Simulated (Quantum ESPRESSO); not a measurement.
Crystal: BaO.

```
CELL_PARAMETERS angstrom
0.00000 2.75000 2.75000
2.75000 0.00000 2.75000
2.75000 2.75000 0.00000
ATOMIC_POSITIONS crystal
Ba 0.00000 0.00000 0.00000
O 0.50000 0.50000 0.50000
```

* Program: Quantum ESPRESSO 7.5
* Task: phonons
* Functional: PBEsol
* Potentials or basis: GBRV 1.5 PBEsol
* Cutoff: 612 eV
* Density cutoff: 4898 eV
* k mesh: 6 × 6 × 6, shifted
* Occupations: fermi-dirac, width 0.05 eV
* Spin: no spin polarisation
* Mixing beta: 0.5
* Most SCF iterations: 120
* SCF threshold: 4e-10 Ry

The first run showed a gap, so the response started from a second, tighter run with fixed occupations.

The run gives a transverse optical frequency of 99 cm⁻¹, an electronic dielectric constant of 4.30 and Born charges of ±2.79 e.

**Question.** What are the longitudinal frequency and the static dielectric constant?

**Answer.** The longitudinal mode lies at 398 cm⁻¹, 299 cm⁻¹ over the transverse one, and the static constant is 70.13. The two agree with the Lyddane-Sachs-Teller relation: (398/99)² = 16.16 and 70.13/4.30 = 16.31.

The PBEsol phonon run behind this took 3.1 min (wall time) on one thread of Arm Neoverse V1. The host was shared with other jobs, which can slow a run.
